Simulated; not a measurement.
Task: band-curvature effective masses by finite differences of CsGeBr3, space group Cm, with the program, Python API. Give the script and its output. Settings (first run): LDA, PAW, cutoff 517 eV, 4×4×4 k-points, fixed occupations.

```cif
data_structure
_symmetry_space_group_name_H-M 'P 1'
_symmetry_Int_Tables_number 1
_cell_length_a 5.7886
_cell_length_b 5.7886
_cell_length_c 5.7281
_cell_angle_alpha 91.803
_cell_angle_beta 91.803
_cell_angle_gamma 90.405
_cell_volume 191.74
loop_
_atom_site_label
_atom_site_type_symbol
_atom_site_fract_x
_atom_site_fract_y
_atom_site_fract_z
_atom_site_occupancy
Cs1 Cs 0.89898 0.89898 0.59346 1
Ge1 Ge 0.36908 0.36908 0.12967 1
Br1 Br 0.40879 0.40879 0.57835 1
Br2 Br 0.38433 0.92461 0.10280 1
Br3 Br 0.92461 0.38433 0.10280 1
```

`mass_csgebr3.py`
```python
"""Effective masses of CsGeBr3 by finite differences."""

import dft
import numpy as np

structure = (
    dft.Lattice.of([4.078696, -4.107613, 0.0], [4.078696, 4.107613, 0.0], [-0.255815, 0.0, 5.722364])
    .atom("Cs", [0.898983, 0.898983, 0.593461])
    .atom("Ge", [0.369082, 0.369082, 0.129674])
    .atom("Br", [0.408793, 0.408793, 0.578355])
    .atom("Br", [0.384334, 0.924608, 0.102805])
    .atom("Br", [0.924608, 0.384334, 0.102805])
)

job = structure.calculation().functional("lda").basis(19 * dft.Ha).kpoints(4, 4, 4).occupations("fixed")
# step 1: where the edges lie on the mesh
res = job.band_table().run(threads=1, pin="off")
rep = res.report
levels = np.array(rep["eigenvalues_ev"])
filled = round(rep["n_electrons"] / 2)
edges = {"top filled band": (filled - 1, levels[:, filled - 1].argmax()), "lowest empty band": (filled, levels[:, filled].argmin())}
gap = levels[:, filled].min() - levels[:, filled - 1].max()
print(f"gap on the mesh {gap:.3f} eV")
if gap <= 0.05:
    print("no gap: band-edge masses have no meaning here")
    edges = {}
reciprocal = 2 * np.pi * np.linalg.inv(res.lattice.cell_ang).T
step = 0.008  # 1/A

# second differences give the curvature tensor; masses are hbar^2/m_e = 7.61996 eV A^2 over its eigenvalues
pairs = [(0, 1), (0, 2), (1, 2)]
moves = [sign * axis for axis in np.eye(3) for sign in (-1, 1)]
moves += [s1 * np.eye(3)[i] + s2 * np.eye(3)[j] for i, j in pairs for s1 in (1, -1) for s2 in (1, -1)]
for name, (band, index) in edges.items():
    together = int(np.sum(np.abs(levels[index] - levels[index, band]) < 2e-3))
    print(name, "at k =", np.round(rep["kpoints_frac"][index], 4), f"E = {levels[index, band]:.4f} eV, degeneracy {together}")
    centre = np.array(rep["kpoints_frac"][index]) @ reciprocal
    points = [centre] + [centre + step * move for move in moves]
    table = job.band_structure(points, intervals=1, cartesian=True).run(threads=1, pin="off").band_structure().channels[0].eigenvalues_ev
    if together > 1:
        level = np.flatnonzero(np.abs(levels[index] - levels[index, band]) < 2e-3)
        along = (table[1, level] + table[2, level] - 2 * table[0, level]) / step ** 2
        print("  degenerate level, no single mass tensor; masses of its branches along x:", np.round(7.61996 / along, 3), "m_e")
        continue
    e = table[:, band]
    hessian = np.diag((e[1:7:2] + e[2:7:2] - 2 * e[0]) / step ** 2)
    for (i, j), (pp, pm, mp, mm) in zip(pairs, e[7:].reshape(3, 4)):
        hessian[i, j] = hessian[j, i] = (pp - pm - mp + mm) / (4 * step ** 2)
    curvatures, axes = np.linalg.eigh(hessian)
    slope = (e[2:7:2] - e[1:7:2]) / (2 * step)
    print("  slope (eV A):", np.round(slope, 3) + 0.0, "" if np.abs(slope).max() < 0.05 else "- no extremum here, so these are local curvatures and no band-edge masses")
    for curvature, axis in zip(curvatures, axes.T):
        print(f"  principal mass {7.61996 / curvature:8.3f} m_e along", np.round(axis, 2) + 0.0)
```

`python mass_csgebr3.py` gives:
```text
gap on the mesh 1.375 eV
top filled band at k = [-0.5 -0.5 -0.5] E = 2.9441 eV, degeneracy 1
  slope (eV A): [0. 0. 0.]
  principal mass   -0.167 m_e along [-0.5   0.    0.86]
  principal mass   -0.222 m_e along [ 0. -1.  0.]
  principal mass   -0.224 m_e along [0.86 0.   0.5 ]
lowest empty band at k = [-0.5 -0.5 -0.5] E = 4.3188 eV, degeneracy 1
  slope (eV A): [0. 0. 0.]
  principal mass    0.424 m_e along [0.52 0.   0.86]
  principal mass    0.300 m_e along [ 0. -1.  0.]
  principal mass    0.176 m_e along [-0.86  0.    0.52]
```

Semilocal gaps usually lie well under measured ones. The computed bands are complete only to about 4.2 eV above the Fermi level. This cell is a computed structure, which may not be the phase found in nature. Levels are Kohn-Sham eigenvalues on this mesh, without spin-orbit coupling. The masses are finite-difference curvatures at extrema found on a coarse mesh, which needn't be the true band edges; a step that is long against the gap makes them too heavy. At a valence maximum the curvature is negative (the hole mass is its size); mixed signs mark a saddle. Spin-orbit coupling is left out, and light masses scale with the Kohn-Sham gap. Timing: 50 s on 1 thread of Arm Neoverse V2, on a shared host, peak memory 0.54 GiB.
